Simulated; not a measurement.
CaF3:

```
Ca F
1.0
    -1.89941    1.89941    3.22268
     1.89941   -1.89941    3.22268
     1.89941    1.89941   -3.22268
Ca F
1 3
Direct
  0.00000 0.00000 0.00000
  0.50000 0.50000 0.00000
  0.25000 0.75000 0.50000
  0.75000 0.25000 0.50000
```

The cell comes from a database or a generator and needn't be the stable form of this composition.

| Quantity | Value |
| --- | --- |
| Program | unnamed code |
| Task | relaxation of cell and atoms |
| Functional | PBE0 |
| Potentials or basis | built-in PAW |
| Cutoff | 420 eV (not typed: the program's choice for these potentials) |
| k mesh | 6 × 6 × 6 |
| Occupations | fermi-dirac, width 0.05 eV |
| Spin | no spin polarisation |

At the start: volume 11.63 Å³/atom.

Task: Where does the relaxation end?

Result: It ends after 6 steps and the volume is 11.41 Å³/atom (-1.9 %); space group I4/mmm (No. 139, to 0.05 Å).

Step by step:
```
step  energy change (eV)  largest force (eV/Å)  volume (Å³)
   1              0.0000                0.0000        46.51
   2             -0.0114                0.0000        45.65
   3             -0.0117                0.0000        45.65
   4             -0.0106                0.0000        45.65
   5             -0.0107                0.0000        45.62
   6             -0.0107                0.0000        45.62
```

Final structure:
```
Ca F
1.0
    -1.90744    1.90744    3.13495
     1.90744   -1.90744    3.13495
     1.90744    1.90744   -3.13495
Ca F
1 3
Direct
  0.00000 0.00000 0.00000
  0.50000 0.50000 0.00000
  0.25000 0.75000 0.50000
  0.75000 0.25000 0.50000
```

Caveat: the k mesh is coarse (spacing up to 0.39 Å⁻¹), so the values aren't converged, least of all with exact exchange; the plane-wave basis is chosen anew once the cell has moved, so the energies of steps on either side of that aren't comparable; the pressure holds a Pulay correction of +0.4 GPa for the finite cutoff; an odd number of electrons without spin polarisation forces a metal; a magnetic or distorted state may lie lower; the PAW data sets come from PBE, with cores solved anew for the run's functional, which leaves a small shift of forces and pressure.

Run time: the PBE0 cell relaxation behind this (4 atoms in its input) took 54 s of wall time on one NVIDIA H100 GPU, with 2 threads of AMD EPYC 7R13 (Zen 3). The host was shared, and the program was a development build.
